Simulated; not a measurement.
Crystal: MnSe.

```xyz
2
Lattice="0.0000 2.9100 2.9100 2.9100 0.0000 2.9100 2.9100 2.9100 0.0000" Properties=species:S:1:pos:R:3 pbc="T T T"
Se    4.3650    4.3650    4.3650
Mn    0.0000    0.0000    0.0000
```

Program: an electronic-structure code. Alike in all runs: cell as given; k mesh 8 × 8 × 8.

Question: Order these runs on this cell by their pressure, lowest first.
A. level revPBE+D3(BJ)+U; potentials or basis built-in PAW; spin collinear, program default start; U Mn d U = 3 eV; cutoff (eV) 420; smearing gaussian 0.02 eV; double counting amf; hubbard projectors atomic
B. level revPBE+U; potentials or basis built-in PAW; spin collinear, ferromagnetic start; U Mn d U = 8.0 eV; cutoff (eV) 420; smearing methfessel-paxton 0.1 eV; double counting fll (the default); hubbard projectors atomic; other keys hamiltonian.xc = revpbe
C. level PBEsol+U; potentials or basis built-in PAW polarizable; spin collinear, ferromagnetic start; U Mn d U = 2 eV; cutoff (eV) 420; smearing gaussian 0.025 eV; double counting fll; points for each segment of the path 14; hubbard projectors ortho-atomic (the default)
D. level LDA+U; potentials or basis built-in PAW earlier set; spin collinear, ferromagnetic start; U Mn d U = 8 eV; cutoff (eV) 720; smearing gaussian 0.02 eV; double counting fll; hubbard projectors ortho-atomic (the default)

Answer: A (-1.0 GPa), C (2.3 GPa), D (4.0 GPa), B (12.9 GPa).

Caveats: the magnetic or orbital state may not be the lowest; a cell with one magnetic atom can't hold antiferromagnetic order, which such compounds often take; the PAW data sets come from PBE, with cores solved anew for the run's functional, which leaves a small shift of forces and pressure; pairwise dispersion overbinds metals, which lowers pressure and volume (some runs).

Cost: 4 timed runs behind this (inputs of 2 atoms) needed 7.7 to 43 s of wall time each, on one thread of Arm Neoverse N1 or Arm Neoverse V1. For example: revPBE+U single point, 7.7 s; LDA+U single point, 33 s; PBEsol+U band structure, 37 s. Launch command: `dft run input.yaml --threads 1 --pin off --max-ram 2560MiB --backend cpu --events-out ev --progress --plain --runs-dir out`. This isn't a like-for-like benchmark. The hosts were shared, and the program was a development build.
